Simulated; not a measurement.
## MnSe: band structure with RPBE+U

MnSe:

```
CELL_PARAMETERS angstrom
0.00000 2.91000 2.91000
2.91000 0.00000 2.91000
2.91000 2.91000 0.00000
ATOMIC_POSITIONS crystal
Se 0.75000 0.75000 0.75000
Mn 0.00000 0.00000 0.00000
```

| Quantity | Value |
| --- | --- |
| Program | unnamed code |
| Task | band structure |
| Functional | RPBE |
| Potentials or basis | JTH PAW |
| Cutoff | 1290 eV |
| Density cutoff | 7740 eV |
| k mesh | 8 × 8 × 8 |
| Occupations | gaussian, width 0.01 eV |
| Spin | collinear spin, ferromagnetic start |
| Starting moments | [0.0, 4.0] μB |
| Hubbard terms | Mn d U = 8 eV |
| Driver | chain |
| Hubbard projectors | all-electron-atomic |
| Path | [["G", "X", "W", "K", "G", "L", "U", "W", "L", "K"], ["U", "X"]] |
| Points for each segment of the path | 14 |
| Double counting | fll (the default) |

The pressure is 13.6 GPa. The band gap on the k mesh is 0.95 eV, direct and the band gap along the path is 0.95 eV, direct. The net moment is 5.00 μB per cell and the absolute moment is 5.13 μB per cell. The site moments are Se -0.05; Mn +4.54 μB.

Levels at the corners of the path, in eV from the valence-band top:
Spin up:
| point | band 10 | band 11 | band 12 | band 13 | band 14 | band 15 | band 16 | band 17 |
| --- | --- | --- | --- | --- | --- | --- | --- | --- |
| Γ | -7.87 | 0.00 | 0.00 | 0.00 | 0.95 | 5.54 | 5.54 | 5.54 |
| X | -7.29 | -4.32 | -2.55 | -2.55 | 2.50 | 3.98 | 9.73 | 10.63 |
| W | -6.76 | -4.45 | -3.14 | -2.74 | 4.78 | 5.85 | 6.31 | 7.28 |
| K | -6.86 | -4.51 | -3.27 | -2.07 | 3.40 | 5.47 | 8.41 | 8.53 |
| Γ | -7.87 | 0.00 | 0.00 | 0.00 | 0.95 | 5.54 | 5.54 | 5.54 |
| L | -7.26 | -5.22 | -1.03 | -1.03 | 2.66 | 6.03 | 6.03 | 7.28 |
| U | -6.86 | -4.51 | -3.27 | -2.07 | 3.40 | 5.47 | 8.41 | 8.53 |
| W | -6.76 | -4.45 | -3.14 | -2.74 | 4.78 | 5.85 | 6.31 | 7.28 |
| L | -7.26 | -5.22 | -1.03 | -1.03 | 2.66 | 6.03 | 6.03 | 7.28 |
| K | -6.86 | -4.51 | -3.27 | -2.07 | 3.40 | 5.47 | 8.41 | 8.53 |
| U | -6.86 | -4.51 | -3.27 | -2.07 | 3.40 | 5.47 | 8.41 | 8.53 |
| X | -7.29 | -4.32 | -2.55 | -2.55 | 2.50 | 3.98 | 9.73 | 10.63 |
Spin down:
| point | band 6 | band 7 | band 8 | band 9 | band 10 | band 11 |
| --- | --- | --- | --- | --- | --- | --- |
| Γ | -1.72 | -1.72 | -1.72 | 2.03 | 4.20 | 4.20 |
| X | -4.33 | -2.68 | -2.68 | 2.09 | 3.44 | 4.06 |
| W | -3.93 | -3.36 | -2.96 | 2.80 | 3.65 | 4.17 |
| K | -4.07 | -3.47 | -2.45 | 2.67 | 3.65 | 3.96 |
| Γ | -1.72 | -1.72 | -1.72 | 2.03 | 4.20 | 4.20 |
| L | -4.74 | -1.99 | -1.99 | 3.10 | 4.17 | 4.17 |
| U | -4.07 | -3.47 | -2.45 | 2.67 | 3.65 | 3.96 |
| W | -3.93 | -3.36 | -2.96 | 2.80 | 3.65 | 4.17 |
| L | -4.74 | -1.99 | -1.99 | 3.10 | 4.17 | 4.17 |
| K | -4.07 | -3.47 | -2.45 | 2.67 | 3.65 | 3.96 |
| U | -4.07 | -3.47 | -2.45 | 2.67 | 3.65 | 3.96 |
| X | -4.33 | -2.68 | -2.68 | 2.09 | 3.44 | 4.06 |

Eigenvalues of the final occupation matrices:
```csv
site,spin,trace,eigenvalues
site 1,1,4.99,1.00 1.00 1.00 1.00 1.00
site 1,2,0.28,0.02 0.02 0.08 0.08 0.08
```

Run time: 28 s on 2 threads of Arm Neoverse V2 (shared host), peak memory 1.2 GiB.

Caveat: the potentials were made for another functional, which shifts forces and pressure; the magnetic or orbital state may not be the lowest; a cell with one magnetic atom can't hold antiferromagnetic order, which such compounds often take. The state reached can hang on the start; a lower one may exist.
